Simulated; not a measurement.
# PtRh(001) (R-3m bulk, slab 9 Å thick): what a tunnelling microscope would see, part 2 of 2

The task: relax PtRh(001) (R-3m bulk, slab 9 Å thick) and compute the vacuum tail of its states by energy, as an STM tip samples it.

DFT PBE, scalar-relativistic, plane waves, PAW.

## 4. Simulated images

Images follow the Tersoff–Hamann model: the current is the local density of the sample's states between the Fermi level and the bias, at the tip's centre.

Images at several biases, each described by its contrast.

```json
{"bias": "−2.00 V", "set point (e/Å³)": "4.8 × 10⁻⁴", "corrugation": "9 pm", "brightest over": "top Pt atoms"}
{"bias": "−1.00 V", "set point (e/Å³)": "3.0 × 10⁻⁴", "corrugation": "12 pm", "brightest over": "top Pt atoms"}
{"bias": "−0.50 V", "set point (e/Å³)": "1.6 × 10⁻⁴", "corrugation": "15 pm", "brightest over": "top Pt atoms"}
{"bias": "−0.25 V", "set point (e/Å³)": "8.4 × 10⁻⁵", "corrugation": "12 pm", "brightest over": "top Pt atoms"}
{"bias": "+0.25 V", "set point (e/Å³)": "9.2 × 10⁻⁵", "corrugation": "17 pm", "brightest over": "top Pt atoms"}
{"bias": "+0.50 V", "set point (e/Å³)": "1.7 × 10⁻⁴", "corrugation": "14 pm", "brightest over": "top Pt atoms"}
{"bias": "+1.00 V", "set point (e/Å³)": "2.9 × 10⁻⁴", "corrugation": "11 pm", "brightest over": "top Pt atoms"}
{"bias": "+1.50 V", "set point (e/Å³)": "5.2 × 10⁻⁴", "corrugation": "9 pm", "brightest over": "top Pt atoms"}
```

The slab has states at the Fermi level, though not all of them need reach the top face. Its work function (top face) is 5.53 eV.

Constant-current image at a set point of 7.2 × 10⁻⁶ e/Å³, bias −0.25 V (filled states), over one surface cell. Columns run along a, rows up along b; exposed atoms at Pt (1.00, 0.00), Rh (0.67, 0.33).

Values in pm, 14 rows by 14 columns:
```
3.40 3.13 2.64 2.01 1.36 0.82 0.52 0.52 0.82 1.36 2.01 2.64 3.13 3.40
3.01 2.64 2.09 1.46 0.87 0.46 0.31 0.46 0.87 1.46 2.09 2.64 3.01 3.15
2.44 2.01 1.46 0.89 0.43 0.16 0.16 0.43 0.89 1.46 2.01 2.44 2.68 2.68
1.78 1.36 0.87 0.43 0.11 0.00 0.11 0.43 0.87 1.36 1.78 2.08 2.18 2.08
1.18 0.82 0.46 0.16 0.00 0.00 0.16 0.46 0.82 1.18 1.46 1.61 1.61 1.46
0.75 0.52 0.31 0.16 0.11 0.16 0.31 0.52 0.75 0.95 1.09 1.14 1.09 0.95
0.59 0.52 0.46 0.43 0.43 0.46 0.52 0.59 0.66 0.72 0.76 0.76 0.72 0.66
0.75 0.82 0.87 0.89 0.87 0.82 0.75 0.66 0.59 0.54 0.52 0.54 0.59 0.66
1.18 1.36 1.46 1.46 1.36 1.18 0.95 0.72 0.54 0.44 0.44 0.54 0.72 0.95
1.78 2.01 2.09 2.01 1.78 1.46 1.09 0.76 0.52 0.44 0.52 0.76 1.09 1.46
2.44 2.64 2.64 2.44 2.08 1.61 1.14 0.76 0.54 0.54 0.76 1.14 1.61 2.08
3.01 3.13 3.01 2.68 2.18 1.61 1.09 0.72 0.59 0.72 1.09 1.61 2.18 2.68
3.40 3.40 3.15 2.68 2.08 1.46 0.95 0.66 0.66 0.95 1.46 2.08 2.68 3.15
3.54 3.40 3.01 2.44 1.78 1.18 0.75 0.59 0.75 1.18 1.78 2.44 3.01 3.40
```

The brightest spots lie over the top Pt atoms; the darkest points are over hollow sites. The corrugation is 4 pm at a mean tip height of 4.0 Å. So weak a contrast depends on the k-mesh and on the tip.

Constant-current image at a set point of 9.2 × 10⁻⁵ e/Å³, bias +0.25 V (empty states), over one surface cell. Columns run along a, rows up along b; exposed atoms at Pt (1.00, 0.00), Rh (0.67, 0.33).

Values in pm, 14 rows by 14 columns:
```
16.31 15.25 13.23 10.44  7.31  4.45  2.68  2.68  4.45  7.31 10.44 13.23 15.25 16.31
14.73 13.23 10.88  8.00  5.07  2.79  1.92  2.79  5.07  8.00 10.88 13.23 14.73 15.24
12.24 10.44  8.00  5.29  2.86  1.39  1.39  2.86  5.29  8.00 10.44 12.24 13.19 13.19
 9.16  7.31  5.07  2.86  1.20  0.59  1.20  2.86  5.07  7.31  9.16 10.38 10.80 10.38
 6.01  4.45  2.79  1.39  0.59  0.59  1.39  2.79  4.45  6.01  7.20  7.84  7.84  7.20
 3.53  2.68  1.92  1.39  1.20  1.39  1.92  2.68  3.53  4.29  4.82  5.01  4.82  4.29
 2.57  2.68  2.79  2.86  2.86  2.79  2.68  2.57  2.50  2.46  2.45  2.45  2.46  2.50
 3.53  4.45  5.07  5.29  5.07  4.45  3.53  2.50  1.56  0.90  0.67  0.90  1.56  2.50
 6.01  7.31  8.00  8.00  7.31  6.01  4.29  2.46  0.90  0.00  0.00  0.90  2.46  4.29
 9.16 10.44 10.88 10.44  9.16  7.20  4.82  2.45  0.67  0.00  0.67  2.45  4.82  7.20
12.24 13.23 13.23 12.24 10.38  7.84  5.01  2.45  0.90  0.90  2.45  5.01  7.84 10.38
14.73 15.25 14.73 13.19 10.80  7.84  4.82  2.46  1.56  2.46  4.82  7.84 10.80 13.19
16.31 16.31 15.24 13.19 10.38  7.20  4.29  2.50  2.50  4.29  7.20 10.38 13.19 15.24
16.85 16.31 14.73 12.24  9.16  6.01  3.53  2.57  3.53  6.01  9.16 12.24 14.73 16.31
```

The brightest spots lie over the top Pt atoms; the darkest points are over the Rh atoms about 2.3 Å below the slab's top atoms. The corrugation is 17 pm at a mean tip height of 3.0 Å.

## 5. Decay, spin and depth

Decay of the current with height.

Near 4 Å the plane average falls as exp(−2.39 z/Å), a factor of 11 per ångström, which gives an apparent barrier of 5.4 eV (0.952 eV Å² times the slope squared). The vacuum level lies 5.53 eV above zero bias. The two are close, as expected where zone-centre states near the Fermi level carry the current.

Shares of each window's states by atomic plane (%), top plane first:

| window (eV) | states | 1 Pt | 2 Rh | 3 Pt | 4 Rh | 5 Pt |
| --- | --- | --- | --- | --- | --- | --- |
| -2 to -1 | 7.00 | 24 | 20 | 15 | 19 | 22 |
| -1 to -0.5 | 3.57 | 21 | 24 | 11 | 24 | 20 |
| -0.5 to -0.25 | 1.74 | 20 | 24 | 12 | 24 | 21 |
| -0.25 to +0 | 1.99 | 18 | 23 | 18 | 23 | 18 |
| +0 to +0.25 | 2.71 | 15 | 25 | 18 | 25 | 16 |
| +0.25 to +0.5 | 1.79 | 15 | 28 | 15 | 28 | 14 |
| +0.5 to +1 | 1.22 | 17 | 26 | 15 | 25 | 17 |
| +1 to +1.5 | 0.62 | 26 | 18 | 15 | 17 | 24 |

## 6. Outcome

What follows sums up all 2 parts.

| quantity | value |
| --- | --- |
| work function, top face | 5.53 eV |
| gap of the slab on its mesh | none (metal) |
| corrugation at −0.25 V, tip 4.0 Å up | 4 pm |
| corrugation at +0.25 V, tip 3.0 Å up | 17 pm |

**Reading.** At −0.25 V the brightest spots lie over the top Pt atoms; the darkest points are over hollow sites. At +0.25 V the brightest spots lie over the top Pt atoms; the darkest points are over the Rh atoms about 2.3 Å below the slab's top atoms. A real tip's own states and forces would change the contrast.

Of two timed runs behind this (inputs of 5 atoms), the shorter needed 54 s of wall time and the longer 88 s, on one thread of Arm Neoverse V2. For example: PBE relaxation, 54 s. Launch command: `dft run input.yaml --threads 1 --pin off --max-ram 2211MiB --backend cpu --events-out ev --progress --plain --runs-dir out`. The hosts were shared, and the program was a development build.
